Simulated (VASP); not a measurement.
Runs of VASP 6.6.1 on Ti2CCl2. The cell holds a slab with vacuum, 10 atoms: a = 3.234 Å, b = 3.234 Å, c = 29.807 Å, α = 90.00°, β = 90.00°, γ = 120.00°. 

```csv
level,potentials or basis,gap on the mesh (eV),largest force (eV/Å),work function (eV)
PBEsol,"VASP PAW PBE potentials, release 64 (Cl, Ti_sv, C)",none,0.43,4.57
RPBE,"VASP PAW PBE potentials, release 64 (Cl, Ti_sv, C)",none,0.23,(c)
LDA,"VASP PAW LDA potentials, release 64 (Cl, Ti_sv, C)",none,(a),(b)
BLYP,"VASP PAW PBE potentials, release 64 (Cl, Ti_sv, C)",none,0.35,4.38
PW91,"VASP PAW PBE potentials, release 64 (Cl, Ti_sv, C)",none,0.25,4.61
```

Alike in all rows: task work function; no spin polarisation; cell as given; k mesh 7 × 7 × 1; cutoff (eV) 520; smearing fermi-dirac 0.05 eV.

Estimate the missing entries.

(a) 0.69; (b) 4.83; (c) 4.43.

Caveats: semilocal functionals often make such compounds metallic where correlation or magnetic order opens a gap, which also shifts bond lengths; the PAW data sets were made with another functional, which shifts forces and pressure a little (some runs).

A gap of «none» marks a metal or a gap under the smearing width.

Time and hardware: 5 timed runs behind this took 4.3 to 8.2 min of wall time each (median 4.8 min), on one MPI rank of Intel Xeon Platinum 8175M (Skylake/Cascade Lake). Launch command: `mpirun -np 1 vasp_std > vasp.out`. The hosts were shared with other jobs.
